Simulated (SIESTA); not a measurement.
**NbRu in SIESTA: convergence with basis size**

The system is NbRu.

```
CELL_PARAMETERS angstrom
3.00000 0.00000 0.00000
0.00000 3.00000 0.00000
0.00000 0.00000 3.38000
ATOMIC_POSITIONS crystal
Ru 0.49761 0.51163 0.51026
Nb 0.98821 0.99685 0.99057
```

The cell isn't the ideal one: atoms moved at random, drawn with an rms of 0.05 Å.

```yaml
Program: SIESTA 5.4.2
Task: single point
Functional: PBE
Potentials_or_basis: PseudoDojo 0.4 standard (PBE files)
Basis: SZ (energy shift 0.002 Ry; radii capped at 9.5 bohr)
Grid_cutoff: 800 Ry
Energy_shift: 0.002 Ry
k_mesh: 7 × 7 × 6
Occupations: fermi-dirac, width 0.05 eV
Spin: no spin polarisation
```

These are the settings of the first run; the series varies basis size, with any setting tied to it.

Hardware: 1 thread of Arm Neoverse V1, on a shared host.

```
basis size  energy less the tightest run, at zero smearing (meV/atom)  pressure (GPa)  largest force (eV/Å)  SCF cycles  CPU time (s)  peak memory (GiB)
        SZ                                                    1052.20           19.06                 0.386          10            35               0.28
       SZP                                                     341.93           20.91                 0.484           9            87               0.37
        DZ                                                     196.15           13.44                 0.547          12            61               0.31
       DZP                                                      94.80           15.10                 0.525          11           130               0.41
      DZDP                                                      47.42           15.96                 0.504          11           200               0.46
       TZP                                                      38.73           14.90                 0.491          11           200               0.46
      TZDP                                                      11.38           15.39                 0.474          11           270               0.51
      TZTP                                                       0.00           15.44                 0.467          11           380               0.58
```

Against the tightest run, the pressure stays within 0.1 GPa from TZDP on. Not settled before the last step: the energy (to 1 meV/atom), the largest force (to 0.005 eV/Å). The tightest run that finished is the yardstick and may itself not be fully converged.

Caveat, for the tightest run too: semicore shells carry a single zeta, which can move pressures by several GPa and volumes by a few percent; the basis of atomic orbitals isn't converged, which shifts pressures, moduli and gaps.
